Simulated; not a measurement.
**GdCo3B2 (P6/mmm): zero-pressure volume and bulk modulus with LDA**

An exercise on one series of results from a longer session: the logs are not shown, and one member is left open.

Computed with an electronic-structure code (DFT LDA with U = 6 eV on Gd 4f, scalar-relativistic, plane waves, PAW, unless a step's input says otherwise).

2 further runs of the same task are left out: 2 set aside as unsound or not needed.

## The system as given

The structure is hexagonal, space group P6/mmm (No. 191). The conventional cell has a = 5.049 Å, b = 5.049 Å, c = 3.031 Å, α = 90.00°, β = 90.00°, γ = 120.00°. Gd (site symmetry 6/mmm) has 6 B at 2.91 Å and 12 Co at 2.94 Å and 2 Gd at 3.03 Å as nearest neighbours. Co (site symmetry mmm) is surrounded by 4 B at 2.10 Å. B (site symmetry -6m2) is surrounded by 6 Co at 2.10 Å and 3 Gd at 2.91 Å.

As a file:

```cif
data_structure
_symmetry_space_group_name_H-M 'P6/mmm'
_symmetry_Int_Tables_number 191
_cell_length_a 5.0486
_cell_length_b 5.0486
_cell_length_c 3.0314
_cell_angle_alpha 90.000
_cell_angle_beta 90.000
_cell_angle_gamma 120.000
_cell_volume 66.91
loop_
_atom_site_label
_atom_site_type_symbol
_atom_site_symmetry_multiplicity
_atom_site_Wyckoff_symbol
_atom_site_fract_x
_atom_site_fract_y
_atom_site_fract_z
_atom_site_occupancy
Gd1 Gd 1 a 0.00000 0.00000 0.00000 1
Co1 Co 3 g 0.50000 0.00000 0.50000 1
B1 B 2 c 0.33333 0.66667 0.00000 1
```

An earlier run on this cell at PBE+U (U_eff = 6 eV on Gd 4f) gave -2.04 GPa at 11.152 Å³/atom (6×6×8 mesh), a metal on this mesh, moments in the atoms' spheres Gd 7.06; Co -0.12 μB.

The first run:

File input.yaml:

```yaml
crystal:
  lattice:
    - [5.0486014147, 0.0, 0.0]
    - [-2.5243007074, 4.3722170787, 0.0]
    - [0.0, 0.0, 3.031447367]
  atoms:
    - { symbol: Gd, position: [0.0, 0.0, 0.0], spin: 7.76 }
    - { symbol: Co, position: [0.5, 0.0, 0.5], spin: -0.13 }
    - { symbol: Co, position: [0.5, 0.5, 0.5], spin: -0.13 }
    - { symbol: Co, position: [0.0, 0.5, 0.5], spin: -0.13 }
    - { symbol: B, position: [0.3333333333, 0.6666666667, 0.0] }
    - { symbol: B, position: [0.6666666667, 0.3333333333, 0.0] }
basis:
  ecutwfc: 420
  ecutrho_ratio: 4
kpoints:
  mp_grid: { grid: [6, 6, 8] }
hamiltonian:
  xc: lda
  hubbard: { sites: [{ species: Gd, l: f, u_eff: 6.0 }] }
scf:
  occupations: { method: gaussian, width: 0.05 }
  lower_state_search: "off"
output:
  forces: true
  stress: true
  eigenvalues: true
  populations: true
magnetization:
  spin_polarized: true
relax:
  f_tol: 0.02
  max_steps: 40
  cell: { stress_tol: 0.2, fix: [volume] }
checkpoint:
  read: start.run
  write: ck
  compress: false
  write_wavefunctions: false
  write_every: 100000
```

start.run holds the state of a PBE+U run on this cell.

Run with:

```
dft run input.yaml --threads 8 --pin off --max-ram 12288MiB --backend cpu --events-out ev --progress --plain --runs-dir out
```

Steps of the session up to this table: At the given cell; Stepping to 10.037 Å³/atom; Stepping to 10.357 Å³/atom; Stepping to 10.358 Å³/atom; Volume × 0.98 of the new zero; Volume × 1.02 of the new zero; Volume × 0.96 of the new zero; Volume × 1.04 of the new zero.

One table of the session follows, with a row left open; its other results are not shown here.

It belongs to the step «Energy and pressure against volume». 

```
volume (Å³/atom)  energy (meV/atom)  pressure (GPa)
           9.943              13.27           10.66
          10.150                  ?               ?
          10.358               0.00            0.01
          10.565               3.01           -4.52
          10.772              11.56           -8.59
```

Estimate the missing values for volume (Å³/atom) = 10.150.

Worked estimate for «energy (meV/atom)». A straight line through the neighbours (9.943, 13.27) and (10.358, 0.00) gives 13.27 + (0.00 − 13.27) × (10.150 − 9.943) / (10.358 − 9.943) = 6.65; a parabola fitted to 3 rows on both sides gives 3.43.

**Answer.** energy (meV/atom): 3.20; pressure (GPa): 5.06. In «energy (meV/atom)» the line misses by +3.45 and the parabola by +0.23.

Limits of these values: Warnings in the runs' records: filled band counts differ across k points.

Wall-clock times with 6 atoms in the input, where recorded: LDA+U fixed-volume relaxation (8 runs), 6 to 11 s each; PBE+U fixed-volume relaxation, 11 s. They ran on 8 threads of Arm Neoverse V2. This isn't a like-for-like benchmark. The hosts were shared with other jobs. The program was a development build.
